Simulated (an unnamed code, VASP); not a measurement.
One calculation of HgTe (Coloradoite), two programs

```
Hg Te
1.0
     0.00000    3.21450    3.21450
     3.21450    0.00000    3.21450
     3.21450    3.21450    0.00000
Hg Te
1 1
Direct
  0.00000 0.00000 0.00000
  0.75000 0.75000 0.75000
```

Alike in both runs: task relaxation of cell and atoms; functional BLYP; k mesh 7 × 7 × 7; occupations fermi-dirac, width 0.05 eV; no spin polarisation.

```csv
,VASP,unnamed code
version,VASP 6.6.1,unnamed code
potentials or method,"VASP PAW PBE potentials, release 64 (Hg, Te)",unnamed-code PAW
plane-wave cutoff (eV),600,420
valence electrons in the cell,18,36
```

```csv
,VASP,unnamed code,unnamed code less VASP
"gap on the k mesh at the Fermi level, each at its own relaxed structure (eV)",none,none,-
relaxed volume (Å³/atom),40.18,39.93,-0.257
relaxed cell length with the largest relative difference (Å),4.844,4.834,-0.0103
energy change over the relaxation (meV/atom),-146,-136,+10.2
```

A gap of «none» marks a metal or a gap that the smearing closes. The two sets of potentials don't hold the same shells in valence.

Caveats: the volume moved by over 15 %; the PAW data sets were made with another functional, which shifts forces and pressure a little (VASP); the volume moved by +21 % from the deposited cell, more than functionals usually miss (VASP); the plane-wave basis is chosen anew once the cell has moved, so the energies of steps on either side of that aren't comparable (unnamed code); the volume moved by +20 % from the deposited cell, more than functionals usually miss (unnamed code); the PAW data sets come from PBE, with cores solved anew for the run's functional, which leaves a small shift of forces and pressure (unnamed code). BLYP gives volumes clearly too large for solids. Spin-orbit coupling is left out, which matters for the levels of Hg, Te.

Run times:

- unnamed code: 34 s of wall time on 2 threads of an Intel Xeon at 2.5 GHz (Skylake/Cascade Lake), started by `dft run input.yaml --threads 2 --pin off --max-ram 5632MiB --backend cpu --events-out ev --progress --plain --runs-dir out`.

Each time is that of a single run on a shared host, so it is rough. The unnamed code's time covers its whole relaxation, of 5 steps. The unnamed code was a development build. These times show the scale of the cost.
